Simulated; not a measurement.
# HfS films: biaxial stress and wafer bow

Plane-wave DFT, PBE, scalar-relativistic PAW potentials, cutoff 420 eV, no spin-orbit coupling; no spin polarisation. HfS in space group P-6m2, a structure that wasn't matched to a measured phase, strained equally along a and b of the conventional cell, with c and the atoms relaxed within the symmetry (a film with c along the normal). Stress is the in-plane mean, tension positive.

| strain (%) | stress (GPa) | E − E(0) (meV/atom) |
| --- | --- | --- |
| -3.0 | -8.13 | 24.9 |
| -2.0 | -5.18 | 10.7 |
| -1.0 | ? | 2.6 |
| +0.0 | 0.00 | 0.0 |
| +1.0 | 2.39 | 2.6 |
| +2.0 | 4.70 | 10.2 |
| +3.0 | 6.85 | 22.8 |

Question: Fit the stress, get the biaxial modulus and predict the missing row.

Answer: A parabola through the given rows is σ = 0.01 + 2.487 ε -0.0705 ε² GPa (ε in %), so M = dσ/dε = 249 GPa at zero. It predicts -2.55 GPa at -1.0 %; the run gave -2.46 GPa. The miss is 0.09 GPa, so the fit holds. The negative square term means that the film is stiffer in compression than in tension. The energies check it: E/V = Mε² at small strain, and a cubic fit with V = 17.26 Å³/atom gives M = 247 GPa, in agreement.

Question: How much does a 100 nm film at +0.5 % strain bow a 300 mm Si(001) wafer 775 μm thick?

Answer: The fit, without its small constant, gives σ = 1.23 GPa. Stoney's formula, κ = 6σt_f/(M_s t_s²) with M_s = 180.5 GPa for Si(001) (literature), gives |κ| = 6.81×10⁻³ m⁻¹ and a bow κr²/2 = 76.6 μm at r = 150 mm, with the film side concave (tension pulls the edges up). This assumes a single-crystal or fully textured, unrelaxed film at 0 K.

The cell has no gap in any row, so the stresses hang on mesh and smearing.

Cost: about 6.5 core-minutes for the runs cited.

Stress rises throughout the strain range, but each further step of tension adds less than the one before, while compression meets growing resistance. This is ordinary bond anharmonicity: short-range repulsion steepens as the atoms are pushed together, whereas the attraction weakens as they are pulled apart. The energies show the same asymmetry at the larger strains, though at ±1 % it is lost in the rounding. The high in-plane stiffness probably reflects polar covalent Hf-S bonding, supplemented by Hf-Hf bonding through the d electrons that formally divalent Hf retains. Those electrons also make the absence of a gap unsurprising.

At the small strain used for the wafer, the anharmonic correction is minor, so the bow is governed mainly by the linear modulus, the imposed strain and the film thickness. The curve shows no stress maximum, so it gives no ideal strength. Nor does the calculation establish that growth on silicon would produce the assumed strain, which depends on nucleation, thermal mismatch and defects.
